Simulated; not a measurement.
# LiPb: biaxial strain in the a-b plane

The task here is to estimate one member of a computed series from the others.

Program: an electronic-structure code. Level of theory: DFT PBEsol, scalar-relativistic, plane waves, PAW. These are calculated values, not measurements.

2 further runs of the same task are left out: 2 set aside as unsound or not needed.

### Starting point

The structure is cubic, space group Pm-3m (No. 221). The conventional cell has a = 3.515 Å, b = 3.515 Å, c = 3.515 Å, α = 90.00°, β = 90.00°, γ = 90.00°. Li (site symmetry m-3m) is surrounded by 8 Pb at 3.04 Å. Pb (site symmetry m-3m) has 8 Li at 3.04 Å in its first shell of neighbours.

Structure file:

```
Li Pb
1.0
     3.51509    0.00000    0.00000
     0.00000    3.51509    0.00000
     0.00000    0.00000    3.51509
Li Pb
1 1
Direct
  0.50000 0.50000 0.50000
  0.00000 0.00000 0.00000
```

It is the result of an earlier relaxation at this level (volume 21.72 Å³/atom; gap on the mesh: none (metal)).

The unstrained cell was computed beforehand with the same settings: E(σ→0) = -11958.5325 eV for 2 atoms, gap none (metal).

The first run:

The input, input.yaml:

```yaml
crystal:
  lattice:
    - [3.4623684614, 0.0, 0.0]
    - [0.0, 3.4623684614, 0.0]
    - [0.0, 0.0, 3.5467307386]
  atoms:
    - { symbol: Li, position: [0.5, 0.5, 0.5] }
    - { symbol: Pb, position: [0.0, 0.0, 0.0] }
basis:
  ecutwfc: 420
kpoints:
  mp_grid: { grid: [14, 14, 14] }
hamiltonian:
  xc: pbesol
scf:
  occupations: { method: gaussian, width: 0.1 }
output:
  forces: true
  stress: true
  eigenvalues: true
  write_density: true
  write_potential: true
  elf: true
  volumetric_format: npy
relax:
  adjacent_minimum: "off"
  f_tol: 0.008
  max_steps: 40
  cell: { stress_tol: 0.015, fix: [a, b, gamma] }
```

Command:

```sh
dft run input.yaml --threads 1 --pin off --max-ram 2560MiB --backend cpu --events-out ev --progress --plain --runs-dir out
```

Steps of the session up to this table: At -1.5 %; At +1.5 %; The cell strained by -3.0 %; The cell strained by +3.0 %; Strain -4.5 %; At +4.5 %.

One of the session's tables, all rows but one given; the rest of the session is left out.

Lengths are those of the vectors of the cell that was run; stresses in GPa:

```
strain (%)  ΔE (meV/atom)  a (Å)  b (Å)  c (Å)
      -4.5           15.9  3.357  3.357  3.732
      -3.0              ?      ?      ?      ?
      -1.5            1.6  3.462  3.462  3.553
      +0.0            0.0  3.515  3.515  3.515
      +1.5            2.0  3.568  3.568  3.472
      +3.0            7.8  3.621  3.621  3.434
      +4.5           16.7  3.673  3.673  3.397
```

Estimate the missing values for strain (%) = -3.0.

Worked estimate for «ΔE (meV/atom)». A straight line through the neighbours (-4.5, 15.9) and (-1.5, 1.6) gives 15.9 + (1.6 − 15.9) × (-3.0 + 4.5) / (-1.5 + 4.5) = 8.8; a parabola fitted to 3 rows on both sides gives 6.9.

As computed: ΔE (meV/atom): 7.6; a (Å): 3.410; b (Å): 3.410; c (Å): 3.617. In «ΔE (meV/atom)» the line misses by +1.2 and the parabola by -0.7.

ΔE is over the unstrained cell. Stress in GPa, positive in compression, on the Cartesian axes of the input. 

Wall-clock times with 2 atoms in the input, where recorded: PBEsol single point, 3.9 s; PBEsol cell relaxation (6 runs), 30 to 57 s each. They ran on one thread of Arm Neoverse V1. The times give a sense of scale, and aren't a controlled comparison. The hosts were shared, and the program was a development build.
